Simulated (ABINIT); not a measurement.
NiO2:

```
Ni O
1.0
     2.79878    0.00000    0.00000
    -1.39939    2.42382    0.00000
     0.00000    0.00000    4.61827
Ni O
1 2
Cartesian
  0.0000 0.0000 2.3091
  0.0000 1.6159 1.3576
  1.3994 0.8079 3.2607
```

The cell comes from a database or a generator and needn't be the stable form of this composition.

Base run:

* Program: ABINIT 10.8.3 (patched build)
* Functional: PBEsol
* Potentials or basis: JTH PAW PBE v2.0
* Cutoff: 1116 eV
* k mesh: 7 × 7 × 4
* Occupations: fermi-dirac, width 0.05 eV
* Spin: collinear spin, ferromagnetic start
* Starting moments: [1.0, 0.0, 0.0] μB
* Hubbard terms: Ni d U = 6 eV

Its results: band gap on the k mesh 1.53 eV, indirect (least direct gap 1.70 eV); pressure -4.6 GPa; net moment 0.00 μB per cell; largest force 0.374 eV/Å.

The run is repeated on the same cell with these changes: hubbard terms from Ni d U = 6 eV to Ni d U = 4 eV. What comes out?

Band gap on the k mesh 1.46 eV, indirect (least direct gap 1.62 eV); pressure -4.4 GPa; net moment 0.00 μB per cell; largest force 0.384 eV/Å.

Caveats: the PAW data sets were made with another functional, which shifts forces and pressure a little; an odd mesh through Γ misses points on the zone boundary, where band edges often lie.

Time and hardware: of two timed runs behind this (PBEsol+U single point; inputs of 3 atoms), the shorter needed 3.4 min of wall time and the longer 4.5 min, on one thread of AMD EPYC 7R43 (Zen 3). Launch command: `abinit run.abi > log 2>&1`. The hosts were shared with other jobs.
